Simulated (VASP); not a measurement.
TiSi, 2 atoms in the cell. It takes space group Amm2 (No. 38, orthorhombic). The conventional cell has a = 3.799 Å, b = 3.613 Å, c = 4.279 Å, α = 90.00°, β = 90.00°, γ = 90.00°. Around Ti (site symmetry mm2) lie 8 Si at 2.62 to 2.90 Å and 4 Ti at 2.80 Å. Si (site symmetry mm2) has 8 Ti at 2.62 to 2.90 Å and 4 Si at 2.80 Å as nearest neighbours. The cell comes from a database or a generator and needn't be the stable form of this composition.

```yaml
Program: VASP 6.6.1
Task: single point
Functional: PBE
Potentials_or_basis: VASP PAW PBE potentials, release 64 (Ti_sv_GW, Si_GW)
Cutoff: 450 eV
k_mesh: 4 × 5 × 5
Occupations: gaussian, width 0.02 eV
Spin: no spin polarisation
Further_INCAR_settings: ALGO = Normal; EDIFF = 1e-06; NBANDS = 15
```

Potentials or basis: VASP PAW PBE potentials, release 64 (Ti_sv_GW, Si_GW).

The run is started by

```sh
$ cat potpaw_PBE.64/Ti_sv_GW/POTCAR potpaw_PBE.64/Si_GW/POTCAR > POTCAR
$ mpirun -np 1 vasp_std > vasp.out
```

Hardware: 1 thread of Intel(R) Xeon(R) 6975P-C (Granite Rapids) (shared host).

Task: Estimate the wall time of this run.

Result: Wall time 6.7 s on 1 thread of Intel(R) Xeon(R) 6975P-C (Granite Rapids), on a shared host, peak memory 0.14 GiB. Counts: scf iterations 15, k points 27.
